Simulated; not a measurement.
# Energy landscape near a OsRu structure

All numbers below come from an electronic-structure code, DFT PBE, scalar-relativistic, plane waves, PAW.

Plane waves to 420 eV, a k mesh through Γ of 18×18×10 on the computed 2-atom cell and Gaussian smearing (0.10 eV); no spin polarisation.

Reference cell:

```
CELL_PARAMETERS angstrom
2.72701 0.00000 0.00000
-1.36351 2.36166 0.00000
0.00000 0.00000 4.30032
ATOMIC_POSITIONS crystal
Ru 0.33333 0.66667 0.00000
Os 0.66667 0.33333 0.50000
```

Each variant moves atoms of this cell by the vectors given, if any (Å), and then applies a symmetric strain (tensor components, Cartesian axes). The reference cell isn't relaxed at this level. Energies are per atom at zero smearing, counted from the lowest variant. Pressure is positive in compression.

1. strain (xx yy zz yz xz xy, %) 1.17 1.17 7.17 0.00 0.00 0.00
2. strain (xx yy zz yz xz xy, %) 1.33 1.33 -4.67 0.00 0.00 0.00
3. strain (xx yy zz yz xz xy, %) 0.02 0.02 9.02 0.00 0.00 0.00

```
variant  ΔE (meV/atom) P (GPa) largest force (eV/Å) gap on mesh (eV) space group
      1           49.6   -22.92                  0.00                 0        P-6m2
      2            0.0    15.76                  0.00                 0        P-6m2
      3              ?        ?                     ?                 ?            ?
```

**Question.** Give the withheld rows.

**Answer.**
```csv
variant,ΔE (meV/atom),P (GPa),largest force (eV/Å),gap on mesh (eV),space group
3,87.4,-20.29,0.00,0,P-6m2
```

Spin-orbit coupling is left out, which matters for the bands of heavy elements.

Time and hardware: 3 timed runs behind this (PBE single point; inputs of 2 atoms) took 15 s of wall time each, on one thread (processor not recorded). The program was a development build.
